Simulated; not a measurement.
A crystal relaxed with r2SCAN has space group I-4 (No. 82) and a = 5.941 Å, c = 11.659 Å.

```tsv
atom	site	x	y	z
Cd	2a	0.0000	0.0000	0.0000
Xx	2b	0.5000	0.5000	0.0000
Xx	2d	0.5000	0.0000	0.2500
Se	8g	0.2372	0.7284	0.1360
```

r2SCAN gives a direct gap of 1.46 eV at Γ. The HSE06 gap is direct at Γ: 1.87 eV. Meshes: r2SCAN 6×6×6, HSE06 4×4×4.

Problem. Which element is Xx?
A. In
B. Ga
C. Al
D. Tl

Solution. A. Xx is In: CdIn2Se4 (I-4) from a database of computed structures. Cd has 4 Se at 2.67 Å; In has 4 Se at 2.61 Å; Se has 2 In at 2.61 Å and 1 Cd at 2.67 Å.

Spin-unpolarised throughout; all numbers are computed.

No spin-orbit coupling is included; it can move band edges with weight on the heavy atoms by tenths of an eV.

Cost: 7 timed runs behind this took 27 s to 3.7 min of wall time each (median 96 s), on 2 threads of AMD EPYC 7R13 (Zen 3), plus one NVIDIA H100 GPU for 2 of the runs. Shared hosts; development build.
